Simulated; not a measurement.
Computed with an electronic-structure code, not measured. Plane-wave DFT: an element X is put into a periodic supercell of the crystal below and the atoms relax. X is one of the candidates, and is told by the neutral defect's formation energy over the elements (uncorrected), its moments where the run had spin, and its relaxed neighbours, eight at most.

```
cell
1.0
     0.0000    2.8730    2.8730
     2.8730    0.0000    2.8730
     2.8730    2.8730    0.0000
Ga As
1 1
Direct
  0.0000 0.0000 0.0000
  0.2500 0.2500 0.2500
```

- host atoms in supercell: 32
- functional: PBE
- wave cutoff: 420 eV
- k mesh: 3, 3, 3
- k shift: 0, 0, 0 mesh steps
- gaussian smearing: 0.05 eV
- start displacement: 0.03 angstrom
- electrons started on: no chosen atoms
- candidate elements: Ca, Sc, Sr, La, Eu, Yb
- found formation energy: 0.21 eV
- found largest move from host sites: 0.353 angstrom

```csv
supercell vector,supercell times a (host cell vectors),supercell times b (host cell vectors),supercell times c (host cell vectors)
A,1,1,-3
B,1,1,1
C,1,-3,1
```

```
change element  change kind  change place a (host cell vectors)  change place b (host cell vectors)  change place c (host cell vectors)
             X        on Ga                                   1                                   0                                   0
```

```
found neighbour element  found neighbour distance (angstrom)
                     As                                2.838
                     As                                2.838
                     As                                2.839
                     As                                2.839
```

Task: Which element is X?

Result: La.

Caveats: one random start near the defect, so other minima are possible; the supercell is small.

Wall time of the runs: PBE cell relaxation (2 atoms), 1.7 s; PBE single point (32 atoms), 13 s; PBE relaxation (32 atoms), 6.3 min. They ran on 8 threads of Arm Neoverse V2. Launch command: `dft run input.yaml --threads 8 --pin off --max-ram 14336MiB --backend cpu --events-out ev --progress --plain --runs-dir out`. The times give a sense of scale, and aren't a controlled comparison. The machines were shared with other jobs. The program was a development build.
